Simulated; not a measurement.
The system is SiO2.

```
Si O
1.0
    -4.47204    4.47204    2.61177
     4.47204   -4.47204    2.61177
     4.47204    4.47204   -2.61177
Si O
4 8
Cartesian
  2.8899 2.8899 2.6118
  2.8899 -2.8899 2.6118
  -2.8899 2.8899 2.6118
  1.5821 1.5821 0.0000
  7.0788 0.0000 0.0000
  0.0000 1.8653 0.0000
  0.0000 7.0788 0.0000
  1.8653 0.0000 0.0000
  2.2360 2.2360 -1.3059
  -2.2360 2.2360 1.3059
  2.2360 -2.2360 1.3059
  2.2360 2.2360 1.3059
```

The cell comes from a database or a generator and needn't be the stable form of this composition.

Base run:

* Program: an electronic-structure code
* Functional: LDA
* Potentials or basis: all-electron LAPW, scalar-relativistic
* Cutoff: 519 eV (chosen from the basis error)
* Basis error allowed: 0.002 eV/atom
* k mesh: 6 × 6 × 6
* Occupations: fermi-dirac, width 0.05 eV
* Spin: no spin polarisation

Its results: band gap on the k mesh 5.33 eV, indirect (least direct gap 5.34 eV); pressure -1.2 GPa; largest force 0.052 eV/Å.

**Question.** After a change of settings the same cell gave: band gap on the k mesh 5.54 eV, indirect (least direct gap 5.54 eV); pressure 1.8 GPa; largest force 0.134 eV/Å. Which change was it?
A. functional from LDA to PBEsol
B. functional from LDA to PBE; basis error allowed from 0.002 eV/atom to 0.001 eV/atom
C. functional from LDA to r2SCAN

**Answer.** A.

PBEsol binds less tightly than LDA, so the same cell stands under more pressure.

Wall-clock times with 12 atoms in the input: LDA band structure, 45 s; PBEsol band structure, 47 s; r2SCAN band structure, 51 s; PBE single point, 1.7 min. They ran on 8 threads of Intel Xeon Platinum 8488C (Sapphire Rapids) or Intel Xeon at 2.5 GHz (Skylake/Cascade Lake). This isn't a like-for-like benchmark. The hosts were shared with other jobs. The program was a development build.
